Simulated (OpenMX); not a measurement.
# PtS2 (P-3m1) in OpenMX: reference runs

Aim: a first look at PtS2 with PBE, on the cell as given and on a disturbed one.

Program: OpenMX 3.8.5. These are calculated values, not measurements. Logs are shortened: lines on timing, memory, paths and dates and some standing lists are left out, and cuts for length are marked.

### 1 The structure

The structure is trigonal, space group P-3m1 (No. 164). Conventional cell: a = 3.543 Å, b = 3.543 Å, c = 5.039 Å, α = 90.00°, β = 90.00°, γ = 120.00°. Around Pt (site symmetry -3m) lie 6 S at 2.34 Å. S (site symmetry 3m) has 3 Pt at 2.34 Å as nearest neighbours.

### 2 Single point, PBE

The input, PtS2.dat:

```
System.CurrrentDirectory             ./
System.Name                          PtS2
DATA.PATH                            ./DFT_DATA13
level.of.stdout                      1
level.of.fileout                     1
Species.Number                       2
<Definition.of.Atomic.Species
  Pt  Pt7.0-s3p2d2f1         Pt_PBE13
  S   S7.0-s2p2d1f1          S_PBE13
Definition.of.Atomic.Species>

Atoms.Number                         3
Atoms.SpeciesAndCoordinates.Unit     FRAC
<Atoms.SpeciesAndCoordinates
    1  Pt    0.0000000000    0.0000000000    0.0000000000   8.000  8.000
    2  S     0.6666666667    0.3333333333    0.7730000000   3.000  3.000
    3  S     0.3333333333    0.6666666667    0.2270000000   3.000  3.000
Atoms.SpeciesAndCoordinates>

Atoms.UnitVectors.Unit               Ang
<Atoms.UnitVectors
     3.5432000000    0.0000000000    0.0000000000
    -1.7716000000    3.0685012107    0.0000000000
     0.0000000000    0.0000000000    5.0388000000
Atoms.UnitVectors>

scf.XcType                           GGA-PBE
scf.SpinPolarization                 off
scf.ElectronicTemperature            580.226
scf.energycutoff                     400.0
scf.maxIter                          100
scf.EigenvalueSolver                 band
scf.Kgrid                            9 9 5
scf.Mixing.Type                      rmm-diisk
scf.Init.Mixing.Weight               0.05
scf.Min.Mixing.Weight                0.001
scf.Max.Mixing.Weight                0.3
scf.Mixing.History                   25
scf.Mixing.StartPulay                8
scf.criterion                        1.0e-8
scf.stress.tensor                    on
MD.Type                              nomd
```

Potentials or basis: OpenMX 2013 PBE set, Pt7.0-s3p2d2f1, S7.0-s2p2d1f1, grid cutoff 400 Ry.

Run with:

```console
$ openmx PtS2.dat -nt 1 > PtS2.std
```

PtS2.out:

```text
Required cutoff energy (Ryd) for 3D-grids = 400.0000
      Used cutoff energy (Ryd) for 3D-grids = 380.4122, 380.4122, 391.8775
  Num. of grids of a-, b-, and c-axes = 36, 36, 60

  Num.Grid1.    36
  Num.Grid2.    36
  Num.Grid3.    60

  Cell_Volume =    369.696717264972 (Bohr^3)
  GridVol     =      0.004754330212 (Bohr^3)
  Cell vectors (bohr) of the grid cell (gtv)
    gtv_a =  0.185991031187,  0.000000000000,  0.000000000000
    gtv_b = -0.092995515594,  0.161072957885,  0.000000000000
    gtv_c =  0.000000000000,  0.000000000000,  0.158699188521
    |gtv_a| =  0.185991031187
    |gtv_b| =  0.185991031188
    |gtv_c| =  0.158699188521

***********************************************************

***********************************************************
                  SCF history at MD= 1
***********************************************************

   SCF=   1  NormRD=  1.000000000000  Uele= -20.807785844486
   SCF=   2  NormRD=  2.162923014569  Uele= -21.028706967014
   SCF=   3  NormRD=  2.112605781934  Uele= -21.051914140360
   SCF=   4  NormRD=  1.107311363393  Uele= -21.552008647168
   SCF=   5  NormRD=  0.633768443364  Uele= -21.794352822765
   SCF=   6  NormRD=  0.434668312740  Uele= -21.819959211482
   SCF=   7  NormRD=  0.306038757105  Uele= -21.815617402006
   SCF=   8  NormRD=  0.215550500947  Uele= -21.811941458628
   SCF=   9  NormRD=  0.005377883324  Uele= -21.799520868549
   SCF=  10  NormRD=  0.002990763483  Uele= -21.794748536742
   SCF=  11  NormRD=  0.002320469994  Uele= -21.797390242061
   SCF=  12  NormRD=  0.000298610653  Uele= -21.796108418413
   SCF=  13  NormRD=  0.000016050807  Uele= -21.796142792017
   SCF=  14  NormRD=  0.000002642417  Uele= -21.796131355767
   SCF=  15  NormRD=  0.000000714321  Uele= -21.796132391913
   SCF=  16  NormRD=  0.000000235600  Uele= -21.796132671796
   SCF=  17  NormRD=  0.000000005337  Uele= -21.796132695347
   SCF=  18  NormRD=  0.000000000439  Uele= -21.796132695861

***********************************************************
        Total energy (Hartree) at MD = 1
***********************************************************

  Uele.        -21.796132695861

  Ukin.         41.795674003369
  UH0.       -1271.823906304426
  UH1.           0.028651566818
  Una.         -31.841445743463
  Unl.         -11.072930671090
  Uxc0.         -9.686794757216
  Uxc1.         -9.686794757216
  Ucore.      1179.625011544857
  Uhub.          0.000000000000
  Ucs.           0.000000000000
  Uzs.           0.000000000000
  Uzo.           0.000000000000
  Uef.           0.000000000000
  UvdW           0.000000000000
  Utot.       -112.662535118366

  Note:
[... 19 lines left out ...]
  (see also PRB 72, 045121(2005) for the energy contributions)

  Chemical potential (Hartree)      -0.167357649916

***********************************************************
           Eigenvalues (Hartree) of SCF KS-eq.
***********************************************************

   Chemical Potential (Hatree) =  -0.16735764991608
   Number of States            =  28.00000000000003
   Eigenvalues
              Up-spin           Down-spin

   kloop=0
   k1=  -0.44444 k2=  -0.44445 k3=  -0.40000

    1   -2.17228608820576  -2.17228608820576
    2   -2.17155909373756  -2.17155909373756
    3   -2.16207473011044  -2.16207473011044
    4   -0.68515349048532  -0.68515349048532
    5   -0.66937447532334  -0.66937447532334
    6   -0.46619833804532  -0.46619833804532
[... 12 lines left out ...]
   19    0.12706774198603   0.12706774198603
   20    0.16493616208507   0.16493616208507
   [... 46 higher levels ...]

   kloop=1
   k1=  -0.44444 k2=  -0.44445 k3=  -0.20000

    1   -2.17228759994734  -2.17228759994734
    2   -2.17155890120826  -2.17155890120826
    3   -2.16207792083606  -2.16207792083606
    4   -0.68378109558457  -0.68378109558457
    5   -0.67241518492435  -0.67241518492435
    6   -0.46189506532764  -0.46189506532764
[... 12 lines left out ...]
   19    0.12291422880236   0.12291422880236
   20    0.17638907337302   0.17638907337302
   [... 46 higher levels ...]

   [... 200 further k-points ...]

   kloop=202
   k1=   0.00000 k2=  -0.00000 k3=   0.00000

    1   -2.17118840172175  -2.17118840172175
    2   -2.17117422214828  -2.17117422214828
    3   -2.16220034000596  -2.16220034000596
    4   -0.75779039464746  -0.75779039464746
    5   -0.63872205718313  -0.63872205718313
    6   -0.44689722400600  -0.44689722400600
[... 12 lines left out ...]
   19    0.10470069382165   0.10470069382165
   20    0.10475377734880   0.10475377734880
   [... 46 higher levels ...]

***********************************************************
                   Mulliken populations
***********************************************************

  Total spin moment (muB)   0.000000000

                    Up spin      Down spin     Sum           Diff
      1   Pt      7.828935421  7.828935421  15.657870843   0.000000000
      2    S      3.085532289  3.085532289   6.171064579   0.000000000
      3    S      3.085532289  3.085532289   6.171064579   0.000000000

 Sum of MulP: up   =    14.00000 down          =    14.00000
              total=    28.00000 ideal(neutral)=    28.00000

  Decomposed Mulliken populations

    1   Pt          Up spin      Down spin     Sum           Diff
            multiple
  s           0    0.163017855  0.163017855   0.326035709   0.000000000
   sum over m      0.163017855  0.163017855   0.326035709   0.000000000
  s           1    0.010200944  0.010200944   0.020401888   0.000000000
   sum over m      0.010200944  0.010200944   0.020401888   0.000000000
  s           2   -0.000127637 -0.000127637  -0.000255275   0.000000000
   sum over m     -0.000127637 -0.000127637  -0.000255275   0.000000000
   sum over m+mul  0.173091161  0.173091161   0.346182322   0.000000000
  px          0    0.995200530  0.995200530   1.990401061   0.000000000
  py          0    0.995173526  0.995173526   1.990347052   0.000000000
  pz          0    0.995617270  0.995617270   1.991234540   0.000000000
   sum over m      2.985991326  2.985991326   5.971982652   0.000000000
  px          1    0.139954035  0.139954035   0.279908069   0.000000000
  py          1    0.140070546  0.140070546   0.280141092   0.000000000
  pz          1    0.121279861  0.121279861   0.242559723   0.000000000
   sum over m      0.401304442  0.401304442   0.802608884   0.000000000
   sum over m+mul  3.387295768  3.387295768   6.774591536   0.000000000
  d3z^2-r^2   0    0.939618871  0.939618871   1.879237743   0.000000000
  dx^2-y^2    0    0.818967483  0.818967483   1.637934966   0.000000000
  dxy         0    0.819204306  0.819204306   1.638408611   0.000000000
  dxz         0    0.774208661  0.774208661   1.548417322   0.000000000
  dyz         0    0.774220684  0.774220684   1.548441369   0.000000000
   sum over m      4.126220005  4.126220005   8.252440010   0.000000000
  d3z^2-r^2   1    0.004758160  0.004758160   0.009516320   0.000000000
  dx^2-y^2    1    0.001980816  0.001980816   0.003961633   0.000000000
  dxy         1    0.001917014  0.001917014   0.003834028   0.000000000
  dxz         1    0.010558076  0.010558076   0.021116153   0.000000000
  dyz         1    0.010557679  0.010557679   0.021115359   0.000000000
   sum over m      0.029771747  0.029771747   0.059543493   0.000000000
   sum over m+mul  4.155991752  4.155991752   8.311983503   0.000000000
  f5z^2-3r^2  0    0.009788154  0.009788154   0.019576309   0.000000000
  f5xz^2-xr^2 0    0.014413831  0.014413831   0.028827662   0.000000000
  f5yz^2-yr^2 0    0.014411126  0.014411126   0.028822253   0.000000000
  fzx^2-zy^2  0    0.018597523  0.018597523   0.037195045   0.000000000
  fxyz        0    0.018614643  0.018614643   0.037229285   0.000000000
  fx^3-3*xy^2 0    0.017719181  0.017719181   0.035438362   0.000000000
  f3yx^2-y^3  0    0.019012283  0.019012283   0.038024566   0.000000000
   sum over m      0.112556741  0.112556741   0.225113481   0.000000000
   sum over m+mul  0.112556741  0.112556741   0.225113481   0.000000000

    2    S          Up spin      Down spin     Sum           Diff
            multiple
  s           0    0.927830180  0.927830180   1.855660360   0.000000000
   sum over m      0.927830180  0.927830180   1.855660360   0.000000000
  s           1    0.003172233  0.003172233   0.006344465   0.000000000
   sum over m      0.003172233  0.003172233   0.006344465   0.000000000
   sum over m+mul  0.931002413  0.931002413   1.862004825   0.000000000
  px          0    0.663472971  0.663472971   1.326945943   0.000000000
  py          0    0.663462645  0.663462645   1.326925290   0.000000000
  pz          0    0.730418536  0.730418536   1.460837072   0.000000000
   sum over m      2.057354153  2.057354153   4.114708306   0.000000000
  px          1    0.002018810  0.002018810   0.004037619   0.000000000
  py          1    0.001992477  0.001992477   0.003984954   0.000000000
  pz          1    0.003437405  0.003437405   0.006874810   0.000000000
   sum over m      0.007448692  0.007448692   0.014897384   0.000000000
   sum over m+mul  2.064802845  2.064802845   4.129605689   0.000000000
  d3z^2-r^2   0    0.020714345  0.020714345   0.041428690   0.000000000
  dx^2-y^2    0    0.027178800  0.027178800   0.054357601   0.000000000
  dxy         0    0.027174159  0.027174159   0.054348319   0.000000000
  dxz         0    0.024362952  0.024362952   0.048725904   0.000000000
  dyz         0    0.024355009  0.024355009   0.048710018   0.000000000
   sum over m      0.123785266  0.123785266   0.247570532   0.000000000
   sum over m+mul  0.123785266  0.123785266   0.247570532   0.000000000
  f5z^2-3r^2  0    0.000548056  0.000548056   0.001096113   0.000000000
  f5xz^2-xr^2 0   -0.009245205 -0.009245205  -0.018490411   0.000000000
  f5yz^2-yr^2 0   -0.009247153 -0.009247153  -0.018494306   0.000000000
  fzx^2-zy^2  0   -0.003610006 -0.003610006  -0.007220012   0.000000000
  fxyz        0   -0.003606493 -0.003606493  -0.007212986   0.000000000
  fx^3-3*xy^2 0   -0.009145273 -0.009145273  -0.018290546   0.000000000
  f3yx^2-y^3  0    0.000247840  0.000247840   0.000495681   0.000000000
   sum over m     -0.034058234 -0.034058234  -0.068116468   0.000000000
   sum over m+mul -0.034058234 -0.034058234  -0.068116468   0.000000000

    3    S          Up spin      Down spin     Sum           Diff
            multiple
  s           0    0.927830180  0.927830180   1.855660360   0.000000000
   sum over m      0.927830180  0.927830180   1.855660360   0.000000000
  s           1    0.003172233  0.003172233   0.006344465   0.000000000
   sum over m      0.003172233  0.003172233   0.006344465   0.000000000
   sum over m+mul  0.931002413  0.931002413   1.862004825   0.000000000
  px          0    0.663472971  0.663472971   1.326945943   0.000000000
  py          0    0.663462645  0.663462645   1.326925290   0.000000000
  pz          0    0.730418536  0.730418536   1.460837072   0.000000000
   sum over m      2.057354153  2.057354153   4.114708305   0.000000000
  px          1    0.002018810  0.002018810   0.004037619   0.000000000
  py          1    0.001992477  0.001992477   0.003984954   0.000000000
  pz          1    0.003437405  0.003437405   0.006874810   0.000000000
   sum over m      0.007448692  0.007448692   0.014897384   0.000000000
   sum over m+mul  2.064802845  2.064802845   4.129605689   0.000000000
  d3z^2-r^2   0    0.020714345  0.020714345   0.041428690   0.000000000
  dx^2-y^2    0    0.027178800  0.027178800   0.054357601   0.000000000
  dxy         0    0.027174159  0.027174159   0.054348319   0.000000000
  dxz         0    0.024362952  0.024362952   0.048725904   0.000000000
  dyz         0    0.024355009  0.024355009   0.048710018   0.000000000
   sum over m      0.123785266  0.123785266   0.247570532   0.000000000
   sum over m+mul  0.123785266  0.123785266   0.247570532   0.000000000
  f5z^2-3r^2  0    0.000548056  0.000548056   0.001096113   0.000000000
  f5xz^2-xr^2 0   -0.009245205 -0.009245205  -0.018490411   0.000000000
  f5yz^2-yr^2 0   -0.009247153 -0.009247153  -0.018494306   0.000000000
  fzx^2-zy^2  0   -0.003610006 -0.003610006  -0.007220012   0.000000000
  fxyz        0   -0.003606493 -0.003606493  -0.007212986   0.000000000
  fx^3-3*xy^2 0   -0.009145273 -0.009145273  -0.018290546   0.000000000
  f3yx^2-y^3  0    0.000247840  0.000247840   0.000495681   0.000000000
   sum over m     -0.034058234 -0.034058234  -0.068116468   0.000000000
   sum over m+mul -0.034058234 -0.034058234  -0.068116468   0.000000000

***********************************************************
       xyz-coordinates (Ang) and forces (Hartree/Bohr)
***********************************************************

<coordinates.forces
  3
    1    Pt     0.00000   0.00000   0.00000  -0.000000000097  0.000000000000  0.000000000002
    2     S     1.77160   1.02283   3.89499  -0.000125250366  0.000139890160 -0.031495236889
    3     S    -0.00000   2.04567   1.14381   0.000125250462 -0.000139890160  0.031495236890
coordinates.forces>

***********************************************************
       Fractional coordinates of the final structure
***********************************************************

     1     Pt     0.00000000000000   0.00000000000000   0.00000000000000
     2      S     0.66666666670000   0.33333333330000   0.77300000000000
     3      S     0.33333333330000   0.66666666670000   0.22700000000000
```

Wall time 5.1 min (1 thread of Intel Xeon Platinum 8375C at 2.90GHz (Ice Lake), shared host); peak memory 0.94 GiB.

Results:

```
Free energy            : -3065.7038 eV
Pressure               : 14.5 GPa
Largest force          : 1.620 eV/Å
Band gap on the k mesh : 1.02 eV, indirect (least direct gap 1.07 eV)
Mulliken charges       : Pt +0.34; S -0.17 e
```

Forces on the atoms (eV/Å):
```
Pt   0.000  0.000  0.000
S   -0.006  0.007 -1.620
S    0.006 -0.007  1.620
```

Caveat: Mulliken charges move with the basis; spin-orbit coupling is left out, which moves the levels of the heavy elements; an odd mesh through Γ misses points on the zone boundary, where band edges often lie; the basis of atomic orbitals isn't converged, which shifts pressures, moduli and gaps; forces of over 1 eV/Å show positions far from the minimum, so gaps and moduli don't describe the material at rest.

(Part 1 of 2 ends here.)
